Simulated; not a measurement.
Bulk crystal (FeCl₂) after relaxation:

```
CELL_PARAMETERS angstrom
3.48327 0.00000 0.00000
-1.74164 3.01660 0.00000
0.00000 0.00000 5.86468
ATOMIC_POSITIONS crystal
Fe 0.00000 0.00000 0.00000
Cl 0.33333 0.66667 0.23955
Cl 0.66667 0.33333 0.76045
```

Miller indices refer to the conventional cell of P-3m1 (No. 164), a = 3.483 Å, b = 3.483 Å, c = 5.865 Å, α = 90.00°, β = 90.00°, γ = 120.00°.

The (001) slab of 6 planes, 8.7 Å thick with 15 Å of vacuum as cut; outer planes Cl (top) and Cl (bottom).

Computed with an electronic-structure code, DFT PBE+D3(BJ), scalar-relativistic, plane waves, PAW. Plane waves to 420 eV, a k mesh through Γ of 12×12×1 on the computed 6-atom cell and Gaussian smearing (0.10 eV); collinear spin from starting moments 0.18 3.82 0.18 0.18 3.82 0.18 μB. A dipole correction removes the field between periodic images along c.

Results for the relaxed slab:

| Item | Value |
| --- | --- |
| Surface energy (mean of both faces) | 0.12 J/m² |
| Work function | 5.43 eV |
| Sequence of site moments over 0.05 μB in size, bottom to top | Cl 0.16, Fe 3.47, Cl 0.16, Cl -0.16, Fe -3.47, Cl -0.16 μB |

Relaxation lowers the energy by 0.000 J/m² a face; the largest move is 0.005 Å.

| plane (bottom to top) | atoms | spacing to next, bulk (Å) | relaxed (Å) | change (%) |
| --- | --- | --- | --- | --- |
| 1 | Cl | 1.405 | 1.409 | +0.3 |
| 2 | Fe | 1.405 | 1.405 | 0.0 |
| 3 | Cl | 3.055 | 3.046 | -0.3 |
| 4 | Cl | 1.405 | 1.405 | 0.0 |
| 5 | Fe | 1.405 | 1.409 | +0.3 |
| 6 | Cl |  |  |  |

Moments started parallel, and an antiferromagnetic order may lie lower. An atom lies near a switch of its D3 coefficient C6 between reference coordination numbers, so the dispersion energy changes steeply there and can make or shift the minimum. Semilocal functionals without U can misjudge the magnetic state of such a slab.

The reference crystal is a form of FeCl2, which isn't its usual structure.

Wall-clock times, where recorded: PBE+D3(BJ) single point (2 runs, 3 to 6 atoms), 22 to 83 s each; PBE+D3(BJ) relaxation (6 atoms), 78 s; PBE+D3(BJ) cell relaxation (3 atoms), 5.4 min. They ran on one thread (processor not recorded). Each time covers all that its run computed. The program was a development build.
